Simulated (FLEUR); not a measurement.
## Ag: equation of state with LDA

The system is Ag.

```
Ag
1.0
    -1.65565    1.65565    1.65565
     1.65565   -1.65565    1.65565
     1.65565    1.65565   -1.65565
Ag
1
Direct
  0.00000 0.00000 0.00000
```

This isn't the form of Ag at room conditions, which is fcc.

```json
{"Program": "FLEUR MaX-R8.1 (later development tree)", "Task": "equation of state", "Functional": "LDA", "Potentials or basis": "all-electron", "Basis": "FLAPW", "Kmax": "4.1 1/bohr", "k mesh": "11 × 11 × 11", "Occupations": "fermi-dirac, width 0.05 eV", "Spin": "no spin polarisation", "Gmax": "12.7 1/bohr", "Muffin-tin radii": "Ag 2.46 bohr", "lmax": "Ag 10", "lnonsphr": "Ag 10", "Local orbitals a species": "Ag 5"}
```

The equilibrium volume is 16.12 Å³/atom (rough: see the caveat) and the bulk modulus is 135 GPa (rough).

Energy against volume, from the lowest point:
| volume (Å³/atom) | energy (meV/atom) |
| --- | --- |
| 17.065 | 0.00 |
| 17.428 | 17.07 |
| 18.154 | 63.00 |
| 18.880 | 120.66 |
| 19.243 | 153.04 |

Caveat: the minimum lies near or beyond the end of the volumes run.
